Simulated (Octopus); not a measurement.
# WN2 under changes of volume

One of the cells (9.578 Å³/atom); the others are scaled copies at fixed shape and fractional positions:

```
W N
1.0
     2.91641    0.00000    0.00000
    -1.45821    2.52569    0.00000
     0.00000    0.00000    3.90111
W N
1 2
Cartesian
  1.4582 0.8419 1.9506
  0.0000 0.0000 0.7090
  0.0000 0.0000 3.1921
```

The cell comes from a database or a generator and needn't be the stable form of this composition.

* Program: Octopus 16.4
* Functional: PBEsol
* Potentials or basis: pseudodojo_pbesol (PseudoDojo 0.4, PBEsol)
* Grid spacing: 0.122 Å
* k mesh: 10 × 10 × 7
* Occupations: fermi-dirac, width 0.05 eV
* Spin: no spin polarisation

```csv
volume (Å³/atom),energy over the lowest point (meV/atom),gap on the mesh (eV),largest force (eV/Å)
9.195,?,?,?
9.387,0.00,1.64,0.070
9.578,2.25,1.57,0.149
9.770,13.15,1.50,0.220
9.962,31.76,1.43,0.285
```

**Question.** What does the run at 9.195 Å³/atom give?

**Answer.** Energy over the lowest point 7.33 meV/atom; gap on the mesh 1.67 eV; largest force 0.015 eV/Å.

Worked out: A Birch-Murnaghan fit of order 2 (a polynomial in V^(-2/3)) to the other rows has its minimum at 9.43 Å³/atom with B0 = V·E''(V) = 380 GPa at fixed shape and positions, which overstates the stiffness. It gives 7.20 meV/atom at 9.195 Å³/atom, against the run's 7.33. A straight line through the other rows of the gap, of slope -3.53 eV per unit of ln V, extrapolates to 1.71 eV, against the run's 1.67.

Energies are extrapolated to zero smearing.

Caveats: spin-orbit coupling is left out, which moves the levels of the heavy elements; an odd mesh through Γ misses points on the zone boundary, where band edges often lie.

Run times: 5 timed runs behind this (PBEsol equation of state; inputs of 3 atoms) needed 7 to 10 min of wall time each (median 8.4 min), on one thread of AMD EPYC 7R43 (Zen 3). Launch command: `OMP_NUM_THREADS=1 octopus > out.log`. The hosts were shared, so the times are rough.
